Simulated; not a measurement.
Write a Python script for the DFT code, driven from Python that makes a scan of the energy under strain of PbIF, space group P4/nmm. Level of theory (first run): r2SCAN, PAW, cutoff 500 eV, 5×5×2 k-points, Fermi-Dirac smearing of 0.05 eV.

```cif
data_structure
_symmetry_space_group_name_H-M 'P 1'
_symmetry_Int_Tables_number 1
_cell_length_a 4.2374
_cell_length_b 4.2374
_cell_length_c 8.8000
_cell_angle_alpha 90.000
_cell_angle_beta 90.000
_cell_angle_gamma 90.000
_cell_volume 158.01
loop_
_atom_site_label
_atom_site_type_symbol
_atom_site_fract_x
_atom_site_fract_y
_atom_site_fract_z
_atom_site_occupancy
Pb1 Pb 0.50000 0.00000 0.16392 1
Pb2 Pb 0.00000 0.50000 0.83608 1
I1 I 0.50000 0.00000 0.66297 1
I2 I 0.00000 0.50000 0.33703 1
F1 F 0.00000 0.00000 0.00000 1
F2 F 0.50000 0.50000 0.00000 1
```

The script, `pbif_strain.py`:
```python
'''A uniaxial strain scan of PbIF.'''

import warnings

import dft as az
import numpy as np

VECTORS = np.array([
    [4.2374, 0.0, 0.0],
    [0.0, 4.2374, 0.0],
    [0.0, 0.0, 8.8],
])
SITES = [
    ('Pb', (0.5, 0.0, 0.16392)),
    ('Pb', (0.0, 0.5, 0.83608)),
    ('I', (0.5, 0.0, 0.66297)),
    ('I', (0.0, 0.5, 0.33703)),
    ('F', (0.0, 0.0, 0.0)),
    ('F', (0.5, 0.5, 0.0)),
]


def make_crystal(cell):
    crystal = az.Crystal(lattice=az.Lattice.of(cell))
    for symbol, position in SITES:
        crystal = crystal.atom(symbol, position)
    return crystal

warnings.simplefilter('ignore', az.DeckWarning)

# clamped ions: the fractional positions stay as typed
values = np.linspace(-0.03, 0.03, 5)
energies = []
for d in values:
    strain = np.diag([0, 0, d])
    cell = VECTORS @ (np.eye(3) + strain)
    calculation = (
        make_crystal(cell).calculation()
        .functional('r2SCAN')
        .basis(500)
        .scf(tolerance=1e-08, algorithm='density_mixing')
        .occupations('fermi_dirac', width=0.05)
        .kpoints(5, 5, 2)
        .stress()
    )
    report = calculation.run(threads=1).report
    energies.append(report['free_energy_ev'] / len(SITES))
    s = report['stress_gpa']
    print(f'd = {d:+.4f}  stress xx yy zz xy (GPa, compression positive): {s[0][0]:8.3f} {s[1][1]:8.3f} {s[2][2]:8.3f} {s[0][1]:8.3f}')
energies = np.array(energies)

for value, e in zip(values, energies):
    print(f'strain {value:7.3f}   E - Emin = {1000 * (e - energies.min()):9.3f} meV/atom')
np.savetxt('strain.csv', np.column_stack([values, energies]), fmt='%.6f', delimiter=',', header='strain,energy_eV_per_atom')
curvature = 2 * np.polyfit(values, energies, 3)[1]
volume = abs(np.linalg.det(VECTORS)) / len(SITES)
print(f'd2E/dd2 over the volume: {curvature / volume * 160.21766:.1f} GPa')
```

`python pbif_strain.py` gives:
```text
d = -0.0300  stress xx yy zz xy (GPa, compression positive):    1.698    1.698    2.129    0.000
d = -0.0150  stress xx yy zz xy (GPa, compression positive):    1.014    1.014    1.360    0.000
d = +0.0000  stress xx yy zz xy (GPa, compression positive):    0.392    0.392    0.622    0.000
d = +0.0150  stress xx yy zz xy (GPa, compression positive):   -0.174   -0.174   -0.090    0.000
d = +0.0300  stress xx yy zz xy (GPa, compression positive):   -0.687   -0.687   -0.775    0.000
strain  -0.030   E - Emin =     7.386 meV/atom
strain  -0.015   E - Emin =     3.093 meV/atom
strain   0.000   E - Emin =     0.652 meV/atom
strain   0.015   E - Emin =     0.000 meV/atom
strain   0.030   E - Emin =     1.077 meV/atom
d2E/dd2 over the volume: 48.4 GPa
```

`strain.csv`, as written:
```csv
# strain,energy_eV_per_atom
-0.030000,-6753.570315
-0.015000,-6753.574608
0.000000,-6753.577049
0.015000,-6753.577701
0.030000,-6753.576624
```

Against the unstrained cell the energy per atom changes by +6.73 meV at one end of the scan and +0.43 meV at the other, and its second derivative over the volume is 48.4 GPa.

What to keep in mind:
- These settings explore the input space; cutoff and mesh may be short of convergence.
- The program warned that this SCF threshold is loose for forces or stresses.
- The curvature belongs to this strain pattern and to the cell's stress; it equals a single elastic constant only for simple patterns.
- Spin-orbit coupling, which matters for elements this heavy, is left out.
- The starting cell is as deposited in a crystallographic database; the results hold for this polymorph, which needn't be the stable one.
- The ions keep their fractional positions (clamped ions).
- The script silences the warnings on its input, which a real study should read.
- Timing: 51 s on 1 thread of Arm Neoverse V2, on a shared host, peak memory 0.83 GiB.
